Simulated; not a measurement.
## TaRu under changes of volume

One of the cells (16.122 Å³/atom); the others are scaled copies at fixed shape and fractional positions:

```xyz
2
Lattice="1.6541 -2.3416 0.0000 1.6541 2.3416 0.0000 0.0000 0.0000 4.1624" Properties=species:S:1:pos:R:3 pbc="T T T"
Ta    1.6541    0.0000    2.0812
Ru    0.0000    0.0000    0.0000
```

The cell comes from a database or a generator and needn't be the stable form of this composition.

```yaml
Program: an electronic-structure code
Functional: r2SCAN
Potentials_or_basis: all-electron LAPW, scalar-relativistic
Cutoff: 296 eV (chosen from the basis error)
Basis_error_allowed: 0.001 eV/atom
k_mesh: 10 × 10 × 7
Occupations: fermi-dirac, width 0.05 eV
Spin: no spin polarisation
```

| volume (Å³/atom) | energy over the lowest point (meV/atom) | pressure (GPa) |
| --- | --- | --- |
| 15.155 | 21.69 | 11.5 |
| 15.477 | ? | ? |
| 15.800 | 0.00 | -0.1 |
| 16.122 | 5.48 | -5.1 |
| 16.445 | 20.41 | -9.5 |
| 16.767 | 43.79 | -13.5 |
| 17.090 | 74.79 | -17.1 |

Problem. What does the run at 15.477 Å³/atom give?

Solution. Energy over the lowest point 5.00 meV/atom; pressure 5.4 GPa.

Worked out: A Birch-Murnaghan fit of order 3 (a polynomial in V^(-2/3)) to the other rows has its minimum at 15.79 Å³/atom with B0 = V·E''(V) = 256 GPa and B' = 4.3 at fixed shape and positions, which overstates the stiffness. It gives 5.01 meV/atom at 15.477 Å³/atom, against the run's 5.00, and -dE/dV = 5.3 GPa, against 5.4.

Energies are extrapolated to zero smearing.

The runs don't all hold the same shells in valence.

Timing: 7 timed runs behind this (r2SCAN single point; inputs of 2 atoms) took 57 to 68 s of wall time each (median 61 s), on one thread of Arm Neoverse V2. Launch command: `dft run input.yaml --threads 1 --pin off --max-ram 3072MiB --backend cpu --events-out ev --progress --plain --runs-dir out`. The hosts were shared, so the times are rough. The program was a development build.
